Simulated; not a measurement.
A crystal relaxed with r2SCAN+rVV10 in a plane-wave code has space group I4/mcm (No. 140) and a = 8.523 Å, c = 7.222 Å.

| atom | site | x | y | z |
| --- | --- | --- | --- | --- |
| Tl | 4a | 0.0000 | 0.0000 | 0.2500 |
| Xx | 4b | 0.0000 | 0.5000 | 0.2500 |
| Te | 8h | 0.1803 | 0.6803 | 0.0000 |

With r2SCAN the valence top lies at M and the conduction bottom at X–P (0.52 of the way from X), 0.73 eV higher; the smallest vertical gap, at Z₀–M (0.20 of the way from Z₀), is 0.96 eV. HSE06 gives an indirect gap of 0.93 eV, from M to X–P (0.52 of the way from X); the least direct gap is 1.08 eV at Z₀–M (0.20 of the way from Z₀). The PBE gap is indirect, 0.42 eV (M to X–P (0.50 of the way from X)), below the direct gap of 0.62 eV at Z₀–M (0.20 of the way from Z₀). Meshes: r2SCAN 6×6×6, HSE06 4×4×4, PBE 6×6×6.

Problem. Which element is Xx?
A. Al
B. Ga
C. B
D. In

Solution. D. Xx is In: TlInTe₂ (started from an entry of an open crystallographic database). Tl is surrounded by 2 Tl at 3.61 Å and 8 Te at 3.61 Å; In is surrounded by 4 Te at 2.83 Å; Te is surrounded by 2 In at 2.83 Å and 4 Tl at 3.61 Å.

No spin polarisation and no zero-point or thermal motion.

Spin-orbit coupling is left out; in compounds of Pb, Bi, Tl or Hg it can lower a gap by up to about 1 eV, split its edges or invert the bands.

Where an edge lies off the special points, it is a point of the mesh or the k point where a search put PBE's edge or least direct gap, reused for the other functionals, whose own edges may lie a little apart; PBE's own value is read along its path and can be a few hundredths of an eV high.

Time and hardware: 7 timed runs behind this (inputs of 8 atoms) needed 12 s to 7.6 min of wall time each (median 22 s), on 4 threads of Intel Xeon Platinum 8375C (Ice Lake). Among them: PBE band structure, 17 s; r2SCAN single point, 22 s; r2SCAN+rVV10 relaxation, 83 s; HSE06 single point, 7.6 min. Each time covers all that its run computed. The hosts were shared, and the program was a development build.
